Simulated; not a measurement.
Runs of the program on Ta2O5. Symmetry: Pmmm, No. 47, orthorhombic system. The conventional cell has a = 3.677 Å, b = 3.897 Å, c = 6.217 Å, α = 90.00°, β = 90.00°, γ = 90.00°. Around Ta (site symmetry mmm) lie 6 O at 1.84 to 1.98 Å. Around Ta (site symmetry mmm) lie 6 O at 1.95 to 2.16 Å. O (site symmetry mmm) is surrounded by 2 Ta at 1.95 Å. O (site symmetry mmm) is surrounded by 2 Ta at 1.84 Å. Around O (site symmetry mmm) lie 2 Ta at 1.95 Å. Around O (site symmetry mm2) lie 3 Ta at 1.98 to 2.16 Å and 1 O at 2.25 Å.

| task | level | spin | U | cell | cutoff (eV) | points for each segment of the path | hubbard projectors | double counting | gap on the mesh (eV) | pressure (GPa) | largest force (eV/Å) |
| --- | --- | --- | --- | --- | --- | --- | --- | --- | --- | --- | --- |
| band structure | PBEsol+U | off | Ta d U = 6.2 eV | as given | 420 | 10 | ortho-atomic (the default) | fll (the default) | 0.94 | 5.8 | (c) |
| band structure | PBE | SOC, no magnetisation | - | as given | 420 | 10 | - | - | 0.27 | 8.3 | (b) |
| single point | PBE | off | - | as given | 350 | - | - | - | (a) | 8.5 | 0.85 |
| relaxation of cell and atoms | r2SCAN+rVV10 | off | - | relaxed | 500 | - | - | - | 0.79 | 0.0 | - |

Alike in all rows: potentials or basis built-in PAW; k mesh 7 × 7 × 5; smearing fermi-dirac 0.05 eV.

**Question.** Fill in the values left out.

**Answer.** (a) 0.36; (b) 0.84; (c) 0.93.

Caveats: spin-orbit coupling is left out, which moves the levels of the heavy elements (some runs); the k mesh misses the band edges, so the gap on the mesh is wider than the one along the path (some runs); the PAW data sets come from PBE, with cores solved anew for the run's functional, which leaves a small shift of forces and pressure (some runs); odd divisions of the mesh miss points on the zone boundary, where band edges often lie, so the gap on the mesh can be too wide (some runs); the pressure holds a Pulay correction of +6.7 GPa for the finite cutoff (some runs); the cutoff lies under the one recommended for these potentials (some runs); the plane-wave basis is chosen anew once the cell has moved, so the energies of steps on either side of that aren't comparable (some runs).

A k mesh can miss the band edges, and rows without SOC leave out spin-orbit coupling on Ta.

Run times: 4 timed runs behind this (inputs of 7 atoms) took 1.8 to 79 s of wall time each, on 4 threads of Arm Neoverse V2. Among them: PBE single point, 1.8 s; PBEsol+U band structure, 6.9 s; PBE band structure with spin-orbit coupling, 79 s. Launch command: `dft run input.yaml --threads 4 --pin off --max-ram 11264MiB --backend cpu --events-out ev --progress --plain --runs-dir out`. Each time covers all that its run computed. The hosts were shared, so the times are rough. The program was a development build.
